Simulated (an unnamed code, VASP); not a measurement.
Two plane-wave programs on W2C

```xyz
3
Lattice="3.0400 0.0000 0.0000 -1.5200 2.6327 0.0000 0.0000 0.0000 4.8318" Properties=species:S:1:pos:R:3 pbc="T T T"
W     0.0000    1.7551    1.2219
W     1.5200    0.8776    3.6099
C     0.0000    0.0000    0.0000
```

Alike in both runs: task relaxation of cell and atoms; functional PBE; k mesh 15 × 15 × 10; occupations gaussian, width 0.1 eV; no spin polarisation.

```csv
,VASP,unnamed code
version,VASP 6.6.1,unnamed code
potentials or method,"VASP PAW PBE potentials, release 64 (W_sv, C)","scalar-relativistic, plane waves, PAW"
plane-wave cutoff (eV),600,420
valence electrons in the cell,32,32
```

```csv
,VASP,unnamed code,unnamed code less VASP
"gap on the k mesh at the Fermi level, each at its own relaxed structure (eV)",none,none,-
relaxed volume (Å³/atom),12.68,12.66,-0.023
relaxed cell length with the largest relative difference (Å),3.064,3.062,-0.0021
energy change over the relaxation (meV/atom),-15,-16,-0.8
```

A gap of «none» marks a metal or a gap that the smearing closes.

Spin-orbit coupling is left out, which matters for the levels of W.
